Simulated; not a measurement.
## Polymorphs of Ti₄Ru

Theory: DFT PBE, scalar-relativistic, plane waves, PAW. Settings: cutoff 420 eV, Γ-centred meshes spaced at most about 0.3 Å⁻¹, and about 0.25 Å⁻¹ or finer for metals (2π included), Gaussian smearing. Spin is collinear in cells that carry moments; the others ran without spin or lost their moments.

The zero of energy is the elements' standard structures at the same level; no fitted shifts are applied.

All energies are static (0 K, no zero-point motion). Only the structures computed here compete, so a lower one can exist. The magnetic state reached may not be the lowest.

Invented guesses and database cells were relaxed alike, and ends that match in structure, energy and magnetic state were merged. ΔE counts from the first row. Coordination counts all near atoms (those within 1.25 times the shortest distance at each site; a plus sign parts nearer from farther groups; a slash parts the counts of unlike sites). The ends were matched against large subsets of the Crystallography Open Database and the Materials Project, so a missing match doesn't prove that a structure is unreported.

```
#              reached from  type and space group  atoms  Å³/atom         coordination  ΔE (meV/atom)  gap on mesh (eV)           moments       in databases
1  a Materials Project cell         Fmmm (No. 69)      5     16.4  Ti 2+10/14, Ru 4+10              0              0.00              none  Materials Project
2        Hg4Pt type (Im-3m)       Im-3m (No. 229)      5     19.8         Ti 2+6, Ru 8            581              0.00              none           no match
3               random cell      P6/mmm (No. 191)      5     17.7          Ti 8, Ru 12            674              0.00              none           no match
4               random cell      P6/mmm (No. 191)      5     21.9         Ti 2/6, Ru 2           1177              0.00              none           no match
5               random cell      P6/mmm (No. 191)      5     23.4       Ti 1/3+6, Ru 2           1375              0.00  parallel, 0.3 μB           no match
```

The lowest: Space group Fmmm (No. 69), orthorhombic, a = 3.112 Å, b = 4.746 Å, c = 22.179 Å. Ti on its first site is surrounded by 2 Ru at 2.53 Å, 6 Ti at 2.84 Å, 2 Ru at 3.10 Å, 2 Ti at 3.11 Å and 2 Ti at 3.36 Å; Ti on its second site is surrounded by 8 Ti at 2.83–2.84 Å, 2 Ti at 3.11 Å and 4 Ti at 3.35–3.36 Å; Ru is surrounded by 4 Ti at 2.53 Å, 4 Ru at 2.84 Å, 4 Ti at 3.10 Å and 2 Ru at 3.11 Å. Its energy over the elements is −0.12 eV/atom. It lies below the elements, which doesn't yet make it stable against other compounds or structures. Materials Project cells can be hypothetical, and an observed structure of this formula, if there is one, may be missing.

```cif
data_structure
_symmetry_space_group_name_H-M 'P 1'
_symmetry_Int_Tables_number 1
_cell_length_a 11.3408
_cell_length_b 11.1984
_cell_length_c 2.8380
_cell_angle_alpha 85.629
_cell_angle_beta 79.922
_cell_angle_gamma 14.449
_cell_volume 81.91
loop_
_atom_site_label
_atom_site_type_symbol
_atom_site_fract_x
_atom_site_fract_y
_atom_site_fract_z
_atom_site_occupancy
Ti1 Ti 0.41033 0.41033 0.58967 1
Ti2 Ti 0.80336 0.80336 0.19664 1
Ti3 Ti 0.19664 0.19664 0.80336 1
Ti4 Ti 0.58967 0.58967 0.41033 1
Ru1 Ru 0.00000 0.00000 0.00000 1
```

The second: Space group Im-3m (No. 229), cubic, a = 5.826 Å. Ti is surrounded by 2 Ru at 2.52 Å and 6 Ti at 2.91 Å; around Ru lie 8 Ti at 2.52 Å. Counting all near atoms, the first has Ti 2+10/14, Ru 4+10 and the second has Ti 2+6, Ru 8. Cells relaxed within their symmetry can be saddle points. Some structure types and database cells were kept out of the candidates from the start, so a known form may be missing.
